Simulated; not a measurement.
# Pressure against volume: ScRu

```cif
data_structure
_symmetry_space_group_name_H-M 'P 1'
_symmetry_Int_Tables_number 1
_cell_length_a 3.1985
_cell_length_b 3.1985
_cell_length_c 3.1985
_cell_angle_alpha 90.000
_cell_angle_beta 90.000
_cell_angle_gamma 90.000
_cell_volume 32.72
loop_
_atom_site_label
_atom_site_type_symbol
_atom_site_fract_x
_atom_site_fract_y
_atom_site_fract_z
_atom_site_occupancy
Sc1 Sc 0.50000 0.50000 0.50000 1
Ru1 Ru 0.00000 0.00000 0.00000 1
```

The runs use the primitive cell with vectors (3.199, 0.000, 0.000), (0.000, 3.199, 0.000), (0.000, 0.000, 3.199) Å, to which the k mesh refers.

The cell is the one relaxed in the Materials Project (mp-30867), not relaxed further here; entries there can be hypothetical.

Spin polarisation is left out, and whether a magnetic state lies lower isn't shown here.

Levels of theory: DFT, LDA, all-electron LAPW, scalar-relativistic; DFT, LDA, PAW with the program's default frozen-core files, scalar-relativistic.

For LAPW: a Γ-centred 10×10×10 k mesh, Fermi–Dirac smearing of 0.08 eV, basis error target 0.5 meV/atom, no spin polarisation. PAW takes a cutoff of 420 eV at this cell (files made with PBE, cores remade for this functional). The runs share mesh, smearing and spin set-up. Plane-wave (PAW) pressures include the program's estimate of the Pulay term.

The cell above is scaled evenly, with fractional coordinates and shape held.

```tsv
V/V(cell)	V (Å³/atom)	P, LAPW (GPa)	P, PAW (GPa)
0.9500	15.543	-1.49	-1.52
0.9750	15.952	-5.45	-5.48
1.0000	16.361	-8.91	-8.93
1.0250	16.771	-11.92	-11.95
1.0500	17.180	-14.56	-14.58
```

Cost: 10 timed runs behind this (inputs of 2 atoms) needed 2.7 to 20 s of wall time each (median 12 s), on one thread (processor not recorded). The program was a development build.
